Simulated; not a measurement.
# CaGe2: tests of the settings

An exercise on one series of results from a longer session: the logs are not shown, and one member is left open.

Method: DFT PBE, scalar-relativistic, plane waves, PAW.

1 further run of the same task is left out (it didn't finish).

### The structure to begin with

Symmetry: R-3m, No. 166, trigonal system. The conventional cell has a = 3.975 Å, b = 3.975 Å, c = 15.743 Å, α = 90.00°, β = 90.00°, γ = 120.00°. Ca (site symmetry -3m) is surrounded by 8 Ge at 3.09 to 3.17 Å. Ge (site symmetry 3m) is surrounded by 3 Ge at 2.54 Å.

Coordinates:

```
CELL_PARAMETERS angstrom
1.98769 1.14759 5.24761
-1.98769 1.14759 5.24761
0.00000 -2.29518 5.24761
ATOMIC_POSITIONS crystal
Ca 0.00000 0.00000 0.00000
Ge 0.79852 0.79852 0.79852
Ge 0.20148 0.20148 0.20148
```

Source of the structure: the Materials Project (structure only). It is taken as it stands there.

### The base run, which the others are set against

The input, input.yaml:

```yaml
crystal:
  lattice:
    - [1.9876862757, 1.1475912063, 5.24761059]
    - [-1.9876862757, 1.1475912063, 5.24761059]
    - [0.0, -2.2951824126, 5.24761059]
  atoms:
    - { symbol: Ca, position: [0.0, 0.0, 0.0] }
    - { symbol: Ge, position: [0.798524, 0.798524, 0.798524] }
    - { symbol: Ge, position: [0.201476, 0.201476, 0.201476] }
basis:
  ecutwfc: 420
kpoints:
  mp_grid: { grid: [12, 12, 12] }
hamiltonian:
  xc: pbe
scf:
  occupations: { method: gaussian, width: 0.1 }
output:
  forces: true
  stress: true
  eigenvalues: true
  populations: true
```

It was run beforehand and gave: -3469.4307 eV/atom at zero smearing, pressure 1.28 GPa, largest force 0.186 eV/Å, no gap on the mesh, in 8 SCF cycles and 9.9 s.

The first run:

The input, input.yaml:

```yaml
crystal:
  lattice:
    - [1.9876862757, 1.1475912063, 5.24761059]
    - [-1.9876862757, 1.1475912063, 5.24761059]
    - [0.0, -2.2951824126, 5.24761059]
  atoms:
    - { symbol: Ca, position: [0.0, 0.0, 0.0] }
    - { symbol: Ge, position: [0.798524, 0.798524, 0.798524] }
    - { symbol: Ge, position: [0.201476, 0.201476, 0.201476] }
basis:
  ecutwfc: 420
kpoints:
  mp_grid: { grid: [3, 3, 3] }
hamiltonian:
  xc: pbe
scf:
  occupations: { method: gaussian, width: 0.1 }
output:
  forces: true
  stress: true
  eigenvalues: true
```

Among the steps run: K-point mesh: 3×3×3; K-point mesh set to 6×6×6; K-point mesh set to 9×9×9; K-point mesh set to 15×15×15; K-point mesh set to 18×18×18.

One table of the session follows, with a row left open; its other results are not shown here.

```
    mesh  ΔE (meV/atom)  pressure (GPa)  largest change of a force component (eV/Å)
   3×3×3              ?               ?                                           ?
   6×6×6           11.7            1.34                                       0.009
   9×9×9           1.25            1.28                                       0.001
12×12×12           0.36            1.28                                       0.001
15×15×15           0.13            1.28                                       0.000
18×18×18           0.00            1.28                                       0.000
```

**Question.** Estimate the row for 3×3×3.

As computed: ΔE (meV/atom): 152; pressure (GPa): 2.25; largest change of a force component (eV/Å): 0.116. In the column «ΔE (meV/atom)» it is the highest.

Cost: 7 of the runs behind this (PBE single point; inputs of 3 atoms) needed 0.61 to 24 s of wall time each (median 3.8 s), on 2 threads (processor not recorded). The program was a development build.
